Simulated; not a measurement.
# MnH2O2 (Pyrochroite): the effect of starting spin order

MnH2O2 (Pyrochroite):

```
CELL_PARAMETERS angstrom
3.25000 0.00000 0.00000
-1.62500 2.81458 0.00000
0.00000 0.00000 4.48000
ATOMIC_POSITIONS crystal
Mn 0.00000 0.00000 0.00000
O 0.66667 0.33333 0.77400
O 0.33333 0.66667 0.22600
H 0.66667 0.33333 0.55400
H 0.33333 0.66667 0.44600
```

Alike in all runs:

- Program: an electronic-structure code
- Task: single point
- Functional: PBE
- Potentials or basis: built-in PAW
- Cutoff: 420 eV (not typed: the program's choice for these potentials)
- k mesh: 9 × 9 × 6
- Occupations: fermi-dirac, width 0.05 eV

Q: One run gave: energy over the lowest run 374.9 meV/atom; gap on the mesh none; pressure -12.6 GPa; largest force 0.51 eV/Å; final net moment 0.00 μB; final largest site moment 0.00 μB. Which starting spin order did it use?
A. fm
B. spin off
C. random

A: B.

| starting spin order | spin | starting moments | energy over the lowest run (meV/atom) | gap on the mesh (eV) | pressure (GPa) | largest force (eV/Å) | final net moment (μB) | final largest site moment (μB) |
| --- | --- | --- | --- | --- | --- | --- | --- | --- |
| spin off | no spin polarisation | - | 374.9 | none | -12.6 | 0.51 | 0.00 | 0.00 |
| fm | collinear spin, ferromagnetic start | [4.0, 0.0, 0.0, 0.0, 0.0] μB | 0.0 | 0.28 | 10.9 | 1.32 | 5.00 | 4.11 |
| random | collinear spin, random start | [3.06, 0.0, 0.0, 0.0, 0.0] μB | 0.0 | 0.28 | 10.9 | 1.32 | 5.00 | 4.11 |

Caveats: odd divisions of the mesh miss points on the zone boundary, where band edges often lie, so the gap on the mesh can be too wide (some runs); a cell with one magnetic atom can't hold antiferromagnetic order, which such compounds often take (some runs); forces of over 1 eV/Å show positions far from the minimum, so gaps and moduli don't describe the material at rest (some runs); an odd number of electrons without spin polarisation forces a metal (some runs); a magnetic or distorted state may lie lower (some runs); semilocal functionals often make such compounds metallic where correlation or magnetic order opens a gap, which also shifts bond lengths (some runs).

A k mesh can miss the band edges.

A gap of «none» marks a metal or a gap under the smearing width.

Cost: 3 timed runs behind this (PBE single point; inputs of 5 atoms) needed 2.1 to 5.4 s of wall time each, on 2 threads of Arm Neoverse V1. Launch command: `dft run input.yaml --threads 2 --pin off --max-ram 5632MiB --backend cpu --events-out ev --progress --plain --runs-dir out`. The hosts were shared with other jobs. The program was a development build.
